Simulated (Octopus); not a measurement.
# SnPd3 (Atokite) (Pm-3m) in Octopus: reference runs

Aim: a first look at SnPd3 (Atokite) with PBEsol, on the cell as given.

Everything below comes from runs of Octopus 16.4. Logs are shortened: lines on timing, memory, paths and dates and some standing lists are left out, and cuts for length are marked.

## Step 1: The structure

Symmetry: Pm-3m, No. 221, cubic system. Conventional cell: a = 3.967 Å, b = 3.967 Å, c = 3.967 Å, α = 90.00°, β = 90.00°, γ = 90.00°. Sn (site symmetry m-3m) has 12 Pd at 2.81 Å as nearest neighbours. Pd (site symmetry 4/mmm) has 4 Sn at 2.81 Å and 8 Pd at 2.81 Å as nearest neighbours.

## Step 2: Single point, PBEsol

inp

```
CalculationMode = gs
UnitsOutput = eV_Angstrom
PeriodicDimensions = 3
ExperimentalFeatures = yes
PseudopotentialSet = pseudodojo_pbesol
%LatticeParameters
 1*angstrom | 1*angstrom | 1*angstrom
%
%LatticeVectors
 3.967 | 0 | 0
 0 | 3.967 | 0
 0 | 0 | 3.967
%
%ReducedCoordinates
 "Sn" | 0 | 0 | 0
 "Pd" | 0.5 | 0 | 0.5
 "Pd" | 0 | 0.5 | 0.5
 "Pd" | 0.5 | 0.5 | 0
%
%Spacing
 0.12021212*angstrom | 0.12021212*angstrom | 0.12021212*angstrom
%
DerivativesOrder = 8
%KPointsGrid
 7 | 7 | 7
%
KPointsUseSymmetries = yes
XCFunctional = gga_x_pbe_sol + gga_c_pbe_sol
SmearingFunction = fermi_dirac
Smearing = 0.05*eV
ExtraStates = 14
Eigensolver = chebyshev_filter
ConvRelDens = 3e-7
MaximumIter = 120
```

Potentials or basis: pseudodojo_pbesol (PseudoDojo 0.4, PBEsol).

Launch:

```sh
> OMP_NUM_THREADS=1 octopus > out.log
```

out.log:

```text
Running octopus

[... 13 lines left out ...]

Input: [AllElectronType = no]
Input: [PseudopotentialSet = pseudodojo_pbesol]
Reading Coordinates from ReducedCoordinates block

****************************** Species *******************************
  Species 'Sn'
    type             : pseudopotential
    file             : 'Sn.upf'
    file format      : UPF2
    valence charge   : 14.0
    atomic number    :  50
    form on file     : kleinman-bylander
    lmax             : 2
    llocal           : -1
    projectors per l : 2
    total projectors : 6
    application form : kleinman-bylander
    orbitals         :  9
    bound orbitals   :  9

  Species 'Pd'
    type             : pseudopotential
    file             : 'Pd.upf'
    file format      : UPF2
    valence charge   : 18.0
    atomic number    :  46
    form on file     : kleinman-bylander
    lmax             : 2
    llocal           : -1
    projectors per l : 2
    total projectors : 6
    application form : kleinman-bylander
    orbitals         :  9
    bound orbitals   :  9

**********************************************************************

***************************** Symmetries *****************************
Space group No.  221
International: Pm-3m
Schoenflies: Oh^1
Info: The system has    48 symmorphic symmetries that can be used.
  Index                Rotation matrix                      Fractional translations
    1 :     1   0   0     0   1   0     0   0   1      0.000000    0.000000    0.000000
    2 :    -1   0   0     0  -1   0     0   0  -1      0.000000    0.000000    0.000000
    3 :     0   1   0    -1   0   0     0   0   1      0.000000    0.000000    0.000000
    4 :     0  -1   0     1   0   0     0   0  -1      0.000000    0.000000    0.000000
    5 :    -1   0   0     0  -1   0     0   0   1      0.000000    0.000000    0.000000
    6 :     1   0   0     0   1   0     0   0  -1      0.000000    0.000000    0.000000
[... 40 lines left out ...]
   47 :     1   0   0     0   0   1     0  -1   0      0.000000    0.000000    0.000000
   48 :    -1   0   0     0   0  -1     0   1   0      0.000000    0.000000    0.000000
Info: The system also has     0 nonsymmorphic symmetries (not used for electrons).
**********************************************************************

Input: [CurvMethod = curv_affine]
Input: [DerivativesStencil = stencil_star]

****************************** Lattice *******************************
  Lattice Vectors [A]
    3.967000    0.000000    0.000000
    0.000000    3.967000    0.000000
    0.000000    0.000000    3.967000
  Cell volume =            62.4290 [A^3]
  Reciprocal-Lattice Vectors [A^-1]
    1.583863    0.000000    0.000000
    0.000000    1.583863    0.000000
    0.000000    0.000000    1.583863
  Cell angles [degree]
    alpha =   90.000
    beta  =   90.000
    gamma =   90.000
**********************************************************************

Checking if the generated full k-point grid is symmetric

    20 k-points generated from parameters :
 ---------------------------------------------------
    n =    7    7    7

    s1  =  0.50  0.50  0.50

   index |      weight  |             coordinates              |
       1 |     0.002915 |    0.000000    0.000000    0.000000  |
       2 |     0.017493 |    0.142857    0.000000    0.000000  |
       3 |     0.034985 |    0.142857    0.142857    0.000000  |
       4 |     0.023324 |    0.142857    0.142857    0.142857  |
       5 |     0.017493 |    0.285714    0.000000    0.000000  |
       6 |     0.069971 |    0.285714    0.142857    0.000000  |
[... 12 lines left out ...]
      19 |     0.069971 |    0.428571    0.428571    0.285714  |
      20 |     0.023324 |    0.428571    0.428571    0.428571  |

Input: [SmearingFunction = fermi_dirac]
Input: [SymmetrizeDensity = yes]

******************************* States *******************************
Total electronic charge  =       68.000
Number of states         =       48
States block-size        =        4
**********************************************************************
[... 5 lines left out ...]
Simulation Box:
  Type = parallelepiped
  Lengths [A] = (   3.967,   3.967,   3.967)
Main mesh:
  Spacing [A] = ( 0.120, 0.120, 0.120)    volume/point [A^3] =      0.00174
  # inner mesh =      35937
  # total mesh =      89857
  Grid Cutoff [eV] =  2602.112802    Grid Cutoff [Ry] =   191.251780
**********************************************************************

Input: [StatesPack = yes]
Input: [StatesOrthogonalization = cholesky_serial]

**************************** Theory Level ****************************
Input: [TheoryLevel = kohn_sham]

Exchange-correlation:
  Exchange
    Perdew, Burke & Ernzerhof SOL (GGA)
    [1] J. P. Perdew, A. Ruzsinszky, G. I. Csonka, O. A. Vydrov, G. E. Scuseria, L. A. Constantin, X. Zhou, and K. Burke.,  Phys. Rev. Lett. 100, 136406 (2008)
  Correlation
    Perdew, Burke & Ernzerhof SOL (GGA)
    [1] J. P. Perdew, A. Ruzsinszky, G. I. Csonka, O. A. Vydrov, G. E. Scuseria, L. A. Constantin, X. Zhou, and K. Burke.,  Phys. Rev. Lett. 100, 136406 (2008)

**********************************************************************
[... 5 lines left out ...]
**********************************************************************

Info: FFT grid dimensions       = 33 x 33 x 33
      Total grid size           = 35937 (      0.3 MiB )
      Inefficient FFT grid. A better grid would be: 36 36 36
Input: [FilterPotentials = filter_TS]
Info: Pseudopotential for Sn
  Radii for localized parts:
    local part     =  1.2 A
    non-local part =  1.4 A
    orbitals       =  6.1 A

Info: Pseudopotential for Pd
  Radii for localized parts:
    local part     =  1.2 A
    non-local part =  1.2 A
    orbitals       =  4.6 A

Input: [RelativisticCorrection = non_relativistic]
[... 11 lines left out ...]
      Block       2 contains       4 states:       5 -       8
      Block       3 contains       4 states:       9 -      12
      Block       4 contains       4 states:      13 -      16
      Block       5 contains       4 states:      17 -      20
      Block       6 contains       4 states:      21 -      24
      Block       7 contains       4 states:      25 -      28
      Block       8 contains       4 states:      29 -      32
      Block       9 contains       4 states:      33 -      36
      Block      10 contains       4 states:      37 -      40
      Block      11 contains       4 states:      41 -      44
      Block      12 contains       4 states:      45 -      48
Info: Ground-state allocation done.
Info: Could not find 'restart/gs' directory for restart.
[... 18 lines left out ...]
** Warning:
**   Cannot do LCAO for all states because there are not enough atomic orbitals.
**   Required: 48. Available: 36. 12 orbitals will be randomized.

Info: Unnormalized total charge =     68.012239
Info: Renormalized total charge =     68.000000

** Warning:
**   Symmetrization discrepancy ratio (scalar) =  2.00912E-06

Info: Setting up Hamiltonian.
Info: Performing initial LCAO calculation with     36 orbitals.
Info: Getting Hamiltonian matrix elements.

Eigenvalues [eV]
 #st  Spin   Eigenvalue      Occupation
#k =       1, k = (  0.000000,  0.000000,  0.000000)
   1   --   -72.794714       2.000000
   2   --   -72.747448       2.000000
   3   --   -72.747448       2.000000
   4   --   -38.864285       2.000000
   5   --   -38.864285       2.000000
   6   --   -38.864285       2.000000
[... 28 lines left out ...]
  35   --    10.666121       2.000000
  36   --    10.666121       2.000000
#k =       2, k = (  0.142857,  0.000000,  0.000000)
   1   --   -72.752264       2.000000
   2   --   -72.708735       2.000000
   3   --   -72.706221       2.000000
   4   --   -38.848384       2.000000
   5   --   -38.848384       2.000000
   6   --   -38.729196       2.000000
[... 28 lines left out ...]
  35   --    11.191747       2.000000
  36   --    11.191747       2.000000
[... 18 further k-points ...]
Fermi energy =    16.451206 eV
Generating random wavefunctions for states       37 and above
Orthogonalizing wavefunctions.
Info: Ground-state restart information will be written to 'restart/gs'.
Info: SCF using complex wavefunctions.
Info: Starting SCF iteration.

** Warning:
**   Symmetrization discrepancy ratio (scalar) =  5.86943E-02

*********************** SCF CYCLE ITER #    1 ************************
 etot  = -1.28238560E+04 abs_ev   =  1.97E+02 rel_ev   =  1.90E-01
 ediff =        4.71E+02 abs_dens =  5.70E+00 rel_dens =  8.38E-02
Matrix vector products: 500
Converged eigenvectors: 0

#  State  KPoint  Eigenvalue [eV]  Occupation    Error
      1       1      -72.797031    2.000000   ( 3.0E-06)
      1       2      -72.794924    2.000000   ( 1.8E-05)
      1       3      -72.792905    2.000000   ( 2.7E-05)
      1       4      -72.790982    2.000000   ( 3.7E-05)
      1       5      -72.789223    2.000000   ( 3.5E-05)
      1       6      -72.787430    2.000000   ( 4.3E-05)
      1       7      -72.785753    2.000000   ( 6.1E-05)
      1       8      -72.782530    2.000000   ( 4.8E-05)

  [output of 668 eigenvalues skipped: maximum error = 7.8E-02]
[... 21 lines left out ...]
     48       7       29.943261    0.000000   ( 2.0E-01)
     48      11       30.090518    0.000000   ( 2.0E-01)
     48      20       30.168587    0.000000   ( 2.2E-01)
     48       1       30.237719    0.000000   ( 2.3E-01)
     48      17       30.590731    0.000000   ( 2.1E-01)
     48      10       31.997809    0.000000   ( 2.3E-01)
     48      14       32.132057    0.000000   ( 2.6E-01)
     48      12       32.172473    0.000000   ( 1.9E-01)

Density of states:

----------------------%-----------------------------------------------
----------------------%-----------------------------------------------
----------------------%-----------------------------------------------
----------------------%-----------------------------------------------
----------------------%----------------%------------------------------
----------------------%----------------%------------%%%---------------
%---------------------%----------------%------------%%%---------------
%---------------------%----------------%-----------%%%%---------------
%---------------------%----------------%-----------%%%%%---%------%---
%---------------------%%---------------%-------%%-%%%%%%%%%%%%%%%%%%--
                                                       ^

Fermi energy =    10.548369 eV

**********************************************************************

*********************** SCF CYCLE ITER #    2 ************************
 etot  = -1.31435158E+04 abs_ev   =  9.87E+01 rel_ev   =  8.70E-02
 ediff =        1.17E+01 abs_dens =  3.35E+00 rel_dens =  4.92E-02
Matrix vector products: 500
Converged eigenvectors: 0
[... 151 lines left out ...]
*********************** SCF CYCLE ITER #   15 ************************
 etot  = -1.31510729E+04 abs_ev   =  5.14E-05 rel_ev   =  4.48E-08
 ediff =        9.33E-06 abs_dens =  3.70E-06 rel_dens =  5.45E-08
Matrix vector products: 500
Converged eigenvectors: 60

#  State  KPoint  Eigenvalue [eV]  Occupation    Error
      1       1      -75.655020    2.000000   ( 2.5E-08)
      1       2      -75.653137    2.000000   ( 2.5E-08)
      1       3      -75.651335    2.000000   ( 2.5E-08)
      1       4      -75.649618    2.000000   ( 2.5E-08)
      1       5      -75.648047    2.000000   ( 2.5E-08)
      1       6      -75.646447    2.000000   ( 2.5E-08)
      1       7      -75.644949    2.000000   ( 2.5E-08)
      1       8      -75.642072    2.000000   ( 2.5E-08)

  [output of 666 eigenvalues skipped: maximum error = 7.9E-07]
[... 21 lines left out ...]
     48       2       25.926722    0.000000   ( 3.5E-02)
     48      19       25.934343    0.000000   ( 2.5E-02)
     48      17       25.945293    0.000000   ( 2.2E-02)
     48       3       26.130916    0.000000   ( 2.5E-02)
     48       5       26.169166    0.000000   ( 3.0E-02)
     48       7       26.283262    0.000000   ( 2.9E-02)
     48      20       26.358644    0.000000   ( 2.7E-02)
     48       6       26.480380    0.000000   ( 3.3E-02)

Density of states:

-----------------------%----------------------------------------------
-----------------------%----------------------------------------------
-----------------------%----------------------------------------------
-----------------------%----------------------------------------------
-----------------------%------------------%-------------%-------------
-----------------------%------------------%-----------%%%-------------
-----------------------%------------------%-----------%%%-------------
%----------------------%------------------%-----------%%%-------------
%----------------------%------------------%-----------%%%%----%-%-%%--
%----------------------%------------------%--------%-%%%%%%%%%%%%%%%%%
                                                         ^

Fermi energy =     8.475988 eV

**********************************************************************

Info: SCF converged in   15 iterations

** Warning:
**   Some of the states are not fully converged!

Info: Number of matrix-vector products:       7500
Info: Finished writing information to 'restart/gs'.

Octopus emitted 19 warnings.
```

It took 8.4 min on 1 thread of Arm Neoverse V2, shared host; peak memory 1.4 GiB.

Results:

```yaml
Free_energy: -13151.0801 eV
Band_gap_on_the_k_mesh: none (metal or under the smearing width)
```

Levels at points of the mesh, in eV from the Fermi level:
```
           k point  band 32  band 33  band 34  band 35  band 36  band 37
(0.00, 0.00, 0.00)    -0.25    -0.25    -0.04    -0.04    -0.04     4.19
```
